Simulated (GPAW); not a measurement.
# TiCo3 (P1) in GPAW: single point with PBE

Aim: the single point of TiCo3 with PBE.

Program: GPAW 26.7.0. These are calculated values, not measurements. Logs are shortened: lines on timing, memory, paths and dates and some standing lists are left out, and cuts for length are marked. The log counts tension as positive stress, the text compression.

## (1) The cell of the first run

The typed cell holds 4 atoms: a = 3.571 Å, b = 3.571 Å, c = 3.571 Å, α = 90.00°, β = 90.00°, γ = 90.00°.

## (2) Single point, PBE, collinear spin, ferromagnetic start (atoms moved at random, drawn with an rms of 0.05 Å)

Contents of run.py:

```python
from ase.dft.bandgap import bandgap
from ase.io import read, write
from ase.units import GPa
from gpaw import GPAW, PW

atoms = read('POSCAR')
atoms.set_initial_magnetic_moments([2.0, 2.0, 2.0, 1.0])

calc = GPAW(mode=PW(600),
            xc='PBE',
            kpts={'size': (8, 8, 8), 'gamma': True},
            occupations={'name': 'fermi-dirac', 'width': 0.05},
            nbands=39,
            convergence={'density': 1e-05, 'energy': 1e-05},
            maxiter=150,
            txt='gpaw.txt')
atoms.calc = calc
energy = atoms.get_potential_energy()
forces = atoms.get_forces()
stress = atoms.get_stress()
calc.write('gs.gpw')
write('result.traj', atoms)
print(f'Energy: {energy:.6f} eV')
print('Forces (eV/A):')
print(forces.round(4))
print('Stress (GPa):', (stress / GPa).round(3))
print('Moments:', calc.get_magnetic_moments().round(3))
print('Fermi level:', round(calc.get_fermi_level(), 4), 'eV')
print(f'Gap: {bandgap(calc)[0]:.4f} eV, direct: {bandgap(calc, direct=True)[0]:.4f} eV')
```

Contents of POSCAR:

```
TiCo3
1.0
    3.5710000000      0.0000000000      0.0000000000
    0.0000000000      3.5710000000      0.0000000000
    0.0000000000      0.0000000000      3.5710000000
Co Ti
3 1
Direct
    0.4934180000      0.5041760000     -0.0023780000
    0.5045610000     -0.0050650000      0.5025660000
   -0.0135290000      0.5045120000      0.5042030000
   -0.0096540000      0.0092580000     -0.0112400000
```

Potentials or basis: GPAW PAW data sets (gpaw-data 1.2.1), pw.

On the command line:

```sh
> OMP_NUM_THREADS=1 python run.py
```

gpaw.txt:

```text
__  _  _
 | _ |_)|_||  |
 |__||  | ||/\| - 26.7.0

Input parameters:
  mode=PW(ecut=600.0),
  convergence={'density': 1e-05, 'energy': 1e-05},
  kpts=MonkhorstPack(size=(8, 8, 8), gamma=True),
  maxiter=150,
  nbands=39,
  occupations=Occupations(name='fermi-dirac', width=0.05),
  xc=XC(name='PBE')

Diagonalizing LCAO Hamiltonian
Converting LCAO to pw mode
   .--------.
  /|  Co    |
 * |    CoTi|
 | |       Co
 | .--------.
 |/        /
 *--------*

Atoms  # Å, Bohr magnetons
|   | symbol |         x |         y |         z |    initial magnetic moments |
|---|--------|-----------|-----------|-----------|-----------------------------|
| 0 |     Co |  1.761996 |  1.800412 | -0.008492 | ( 0.0000,  0.0000,  2.0000) |
| 1 |     Co |  1.801787 | -0.018087 |  1.794663 | ( 0.0000,  0.0000,  2.0000) |
| 2 |     Co | -0.048312 |  1.801612 |  1.800509 | ( 0.0000,  0.0000,  2.0000) |
| 3 |     Ti | -0.034474 |  0.033060 | -0.040138 | ( 0.0000,  0.0000,  1.0000) |

Unit cell  # Å
| periodic |        x |        y |        z |  lengths |    angles |
|----------|----------|----------|----------|----------|-----------|
|      yes | 3.571000 | 0.000000 | 0.000000 | 3.571000 | 90.000000 |
|      yes | 0.000000 | 3.571000 | 0.000000 | 3.571000 | 90.000000 |
|      yes | 0.000000 | 0.000000 | 3.571000 | 3.571000 | 90.000000 |

Number of symmetries: 1
Symmetry operations  # r_c * U_cc + t_c -> r_c
|   | kind |            matrix            |
|---|------|------------------------------|
| 0 |  E   |  1, 0, 0,  0, 1, 0,  0, 0, 1 |

BZ-sampling:
  Number of BZ points: 512
  Number of IBZ points: 260

  Monkhorst-Pack size: [8, 8, 8]
  Monkhorst-Pack shift: [0.0625, 0.0625, 0.0625]

K-points  # in reciprocal-cell coordinates
|     |                                coordinates |     weight |
|-----|--------------------------------------------|------------|
|   0 | (  0.00000000,   0.00000000,   0.00000000) | 0.00195312 |
|   1 | (  0.00000000,   0.00000000,   0.12500000) | 0.00390625 |
|   2 | (  0.00000000,   0.00000000,   0.25000000) | 0.00390625 |
|   3 | (  0.00000000,   0.00000000,   0.37500000) | 0.00390625 |
|   4 | (  0.00000000,   0.00000000,   0.50000000) | 0.00195312 |
|   5 | (  0.00000000,   0.12500000,  -0.37500000) | 0.00390625 |
|   6 | (  0.00000000,   0.12500000,  -0.25000000) | 0.00390625 |
|   7 | (  0.00000000,   0.12500000,  -0.12500000) | 0.00390625 |
|   8 | (  0.00000000,   0.12500000,   0.00000000) | 0.00390625 |
|   9 | (  0.00000000,   0.12500000,   0.12500000) | 0.00390625 |
| ... |                                            |            |
| 259 | (  0.50000000,   0.50000000,   0.50000000) | 0.00195312 |

Plane wave coefficients: 1568
Cutoff: 600.0 eV

Spin-components: 2 (collinear spins)
Bands:           39
Projectors:      24
Spin-degeneracy: 1
Datatype:        complex128

Parallelization:
[... 77 lines left out ...]
  Good broyden scale: 1.0
  Trust region scale: 1.0
  Backstep threshold: 4.0
  History deletion threshold: 6.0
  Fourier metric: weight=20.0, sigma=0.015

occupation numbers:
  Fermi-Dirac:
    width: 0.0500  # eV

poisson solver:
  ecut: 4800.0  # eV

xc functional:
  name: PBE with 2 nearest neighbor stencil

convergence criteria:
- Maximum integral of absolute [dens]ity change: 1e-05 electrons / valence electron
- Maximum [total energy] change in last 3 cyles: 1e-05 eV / valence electron
- Maximum integral of absolute [eigenst]ate change: 4e-08 eV^2 / valence electron
maximum number of iterations: 150

SCF iterations
|iter     | |      energy | eigst |  dens |  magmom |
|---------|-|-------------|-------|-------|---------|
|iter:   1| |  -32.221514 | +0.37 |       |  +7.0143|
|iter:   2| |  -32.130992 | -1.79 | -0.81 |  +6.8087|
|iter:   3| |  -32.457899 | -1.54 | -0.85 |  +5.2776|
|iter:   4| |  -32.546621 | -2.38 | -0.94 |  +4.0347|
|iter:   5| |  -33.038193 | -2.17 | -1.19 |  +3.7869|
|iter:   6| |  -32.551691 | -2.28 | -0.96 |  +3.2098|
|iter:   7| |  -32.682066 | -2.69 | -1.42 |  +2.6970|
|iter:   8| |  -32.464603 | -2.90 | -1.31 |  +2.6230|
|iter:   9| |  -32.464052 | -4.39 | -2.20 |  +2.5568|
|iter:  10| |  -32.464217 | -4.49 | -2.49 |  +2.5290|
|iter:  11| |  -32.464329c| -5.48 | -2.95 |  +2.5403|
|iter:  12| |  -32.464350c| -5.93 | -3.26 |  +2.5471|
|iter:  13| |  -32.464334c| -6.80 | -3.67 |  +2.5469|
|iter:  14| |  -32.464316c| -7.11 | -3.92 |  +2.5464|
|iter:  15| |  -32.464310c| -7.70c| -4.15 |  +2.5458|
|iter:  16| |  -32.464308c| -7.65c| -4.29 |  +2.5455|
|iter:  17| |  -32.464307c| -7.67c| -4.72 |  +2.5453|
|iter:  18| |  -32.464308c| -7.59c| -4.77 |  +2.5454|
|iter:  19| |  -32.464308c| -8.08c| -4.72 |  +2.5454|
|iter:  20| |  -32.464307c| -8.85c| -5.18c|  +2.5454|

Converged in 20 steps
Energy contributions relative to reference atoms: (reference = -136932.143999)

Energy contributions:
  Kinetic:          38.915576
  Coulomb:         -33.086171
  Zero:             -0.074931
  External:          0.000000
  Xc:              -38.198527
  Entropy:          -0.040511
  Spinorbit:         0.000000
  ----------------------------
  Free energy:     -32.484563
  Extrapolated:    -32.464307

dipole moment: (19.937320, -1.492287, 20.359202)  # |e|*Ang

Total magnetic moment: (0.000000, 0.000000, 2.545365)

Local magnetic moments
|        x |        y |         z |
|----------|----------|-----------|
| 0.000000 | 0.000000 |  1.034932 |  # Co   0
| 0.000000 | 0.000000 |  1.032977 |  # Co   1
| 0.000000 | 0.000000 |  1.034057 |  # Co   2
| 0.000000 | 0.000000 | -0.313881 |  # Ti   3

Fermi level: 10.837
Eigenvalues  # (at kpt = [0.000, 0.000, 0.000])
| band index |      eig [eV] | occ [0-1] |      eig [eV] | occ [0-1] |
|------------|---------------|-----------|---------------|-----------|
|          0 |       -45.444 |     1.000 |       -45.778 |     1.000 |
|        ... |               |           |               |           |
|          8 |         6.959 |     1.000 |         7.544 |     1.000 |
|          9 |         6.969 |     1.000 |         7.552 |     1.000 |
|         10 |         6.974 |     1.000 |         7.557 |     1.000 |
|         11 |         9.118 |     1.000 |         9.864 |     1.000 |
|         12 |         9.124 |     1.000 |         9.872 |     1.000 |
|         13 |         9.135 |     1.000 |         9.884 |     1.000 |
|         14 |         9.999 |     1.000 |        11.244 |     0.000 |
|         15 |        10.001 |     1.000 |        11.251 |     0.000 |
|         16 |        10.533 |     0.998 |        11.875 |     0.000 |
|         17 |        10.867 |     0.354 |        12.020 |     0.000 |
|         18 |        10.871 |     0.336 |        12.022 |     0.000 |
|         19 |        10.875 |     0.319 |        12.025 |     0.000 |
|         20 |        13.056 |     0.000 |        13.429 |     0.000 |
|         21 |        13.093 |     0.000 |        13.496 |     0.000 |
|         22 |        13.989 |     0.000 |        13.947 |     0.000 |
|        ... |               |           |               |           |
|         38 |        31.419 |     0.000 |        31.552 |     0.000 |

No gap
No difference between direct/indirect transitions

Forces  # eV/Ang
|        x |        y |        z |
|----------|----------|----------|
| -0.13226 | -0.03373 |  0.17747 |  # Co   0
| -0.53095 |  0.23276 | -0.31926 |  # Co   1
|  0.33879 | -0.04817 | -0.37651 |  # Co   2
|  0.32443 | -0.15091 |  0.51823 |  # Ti   3

Stress tensor  # eV/Ang^3
|         x |         y |         z |
|-----------|-----------|-----------|
| -0.036903 |  0.001052 | -0.000620 |
|  0.001052 | -0.037397 |  0.000482 |
| -0.000620 |  0.000482 | -0.036800 |

# Writing to gs.gpw (mode='')
```

stdout:

```text
Energy: -32.464307 eV
Forces (eV/A):
[[-0.1323 -0.0337  0.1775]
 [-0.5309  0.2328 -0.3193]
 [ 0.3388 -0.0482 -0.3765]
 [ 0.3244 -0.1509  0.5182]]
Stress (GPa): [-5.913 -5.992 -5.896  0.077 -0.099  0.169]
Moments: [ 1.035  1.033  1.034 -0.314]
Fermi level: 10.8373 eV
Gap: 0.0000 eV, direct: 0.0000 eV
```

Wall time 19 min (1 thread of Arm Neoverse V1, shared host); peak memory 0.77 GiB.

What came out:

* Free energy: -32.4846 eV
* Pressure: 5.9 GPa
* Largest force: 0.662 eV/Å
* Band gap on the k mesh: none (metal or under the smearing width)
* Net moment: 2.55 μB per cell
* Site moments: Co +1.03; Ti -0.31 μB

Forces on the atoms (eV/Å):
```
Co  -0.132 -0.034  0.177
Co  -0.531  0.233 -0.319
Co   0.339 -0.048 -0.377
Ti   0.324 -0.151  0.518
```

Stress tensor (GPa, compression positive):
```
 5.91 -0.17  0.10
-0.17  5.99 -0.08
 0.10 -0.08  5.90
```
